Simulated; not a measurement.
A run of the program is set up as follows.

File input.yaml:

```yaml
crystal:
  lattice:
    - [1.5218139929, 0.8786197184, 4.9464700837]
    - [-1.5218139929, 0.8786197184, 4.9464700837]
    - [0.0, -1.7572394369, 4.9464700837]
  atoms:
    - { symbol: Zn, position: [0.492466, 0.51213, 0.494205] }
    - { symbol: Mg, position: [0.016575, 0.011484, -0.013307] }
    - { symbol: O, position: [0.751022, 0.749006, 0.74641] }
    - { symbol: O, position: [0.250757, 0.266146, 0.242234] }
hamiltonian:
  xc: pbe
  pseudopotentials: { kind: paw }
kpoints:
  mp_grid: { grid: [10, 10, 10] }
scf:
  occupations: { method: fermi_dirac, width: 0.05 }
output:
  forces: true
  stress: true
  eigenvalues: true
```

Potentials or basis: built-in PAW.

Command:

```bash
$ dft run input.yaml --threads 2 --pin off --max-ram 5120MiB --backend cpu --events-out ev --progress --plain --runs-dir out
```

**Question.** What does it give for the pressure?

**Answer.** -0.2 GPa.

**Question.** What does it give for the band gap on the k mesh?

**Answer.** 2.29 eV, indirect (least direct gap 2.52 eV).

**Question.** What does it give for the largest force?

**Answer.** 0.896 eV/Å.

Forces in eV/Å, atoms in the order of the input:
```
Zn   0.062  0.027  0.768
Mg  -0.085 -0.164 -0.877
O   -0.034  0.130 -0.030
O    0.057  0.006  0.140
```

Caveat: the pressure holds a Pulay correction of +0.7 GPa for the finite cutoff. A k mesh can miss the band edges.

Time and hardware: the PBE single point behind this (4 atoms in its input) took 15 s of wall time on 2 threads of Arm Neoverse V2, with a peak memory of 0.65 GiB. The host was shared with other jobs. The program was a development build.
